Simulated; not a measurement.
⁶⁷Zn NMR of the central transition in Zn3P2

Cell: a computed structure from the Materials Project (it need not be an observed phase), atoms as given.

Space group Ia-3 (No. 206); a = 11.3394 Å.

```csv
site,Wyckoff,site symmetry,x,y,z
Zn,48e,1,0.1092,0.3560,0.1189
P25,8a,.-3.,0.0000,0.5000,0.0000
P29,24d,2..,0.7500,0.2590,0.5000
```

One atom of each set is listed; the run and its k-mesh use a cell of 40 atoms with edges of 9.82, 9.82, 9.82 Å.

Level of theory: DFT, r2SCAN, plane waves and PAW, scalar-relativistic, 500 eV cutoff, Γ-centred 4×4×4 k-points, Fermi–Dirac smearing 0.02 eV.

⁶⁷Zn has I = 5/2 and Q = 122.0 mb (Pyykkö 2018); at 35.2 T its Larmor frequency is ν₀ = 94.0 MHz. Only the quadrupole interaction is simulated: positions count from each site's isotropic chemical shift, and shift anisotropy, dipolar and J coupling are left out.

Q: Simulate the second-order pattern (static powder, Gaussian broadening 6 kHz) of site Zn (4 P at 2.35–2.67 Å).

A: The calculation gives C_Q = 20.4 MHz and η = 0.69, so ν_Q = 3.06 MHz and the centre of gravity lies at -329 ppm (-30.9 kHz).

```json
{"offset (kHz)": "-162.8", "height": "0"}
{"offset (kHz)": "-151.9", "height": "12"}
{"offset (kHz)": "-141.0", "height": "35"}
{"offset (kHz)": "-130.0", "height": "37"}
{"offset (kHz)": "-119.1", "height": "38"}
{"offset (kHz)": "-108.2", "height": "41"}
{"offset (kHz)": "-97.3", "height": "43"}
{"offset (kHz)": "-86.4", "height": "46"}
{"offset (kHz)": "-75.5", "height": "50"}
{"offset (kHz)": "-64.6", "height": "54"}
{"offset (kHz)": "-53.7", "height": "60"}
{"offset (kHz)": "-42.7", "height": "70"}
{"offset (kHz)": "-31.8", "height": "93"}
{"offset (kHz)": "-20.9", "height": "91"}
{"offset (kHz)": "-10.0", "height": "79"}
{"offset (kHz)": "0.9", "height": "79"}
{"offset (kHz)": "11.8", "height": "78"}
{"offset (kHz)": "22.7", "height": "100"}
{"offset (kHz)": "33.7", "height": "53"}
{"offset (kHz)": "44.6", "height": "38"}
{"offset (kHz)": "55.5", "height": "34"}
{"offset (kHz)": "66.4", "height": "31"}
{"offset (kHz)": "77.3", "height": "11"}
{"offset (kHz)": "88.2", "height": "0"}
```

With these PAW files V_zz is typically within 2 to 3 % of all-electron values, but misses above 10 % occur on Zn.

Run time: the run behind this (40 atoms in its input) took 6.7 min of wall time on one thread of Arm Neoverse V1. Command: `dft run input.yaml --threads 1 --pin off --max-ram 3072MiB --backend cpu --events-out ev --progress --plain --runs-dir out`. The host was shared with other jobs. The program was a development build.
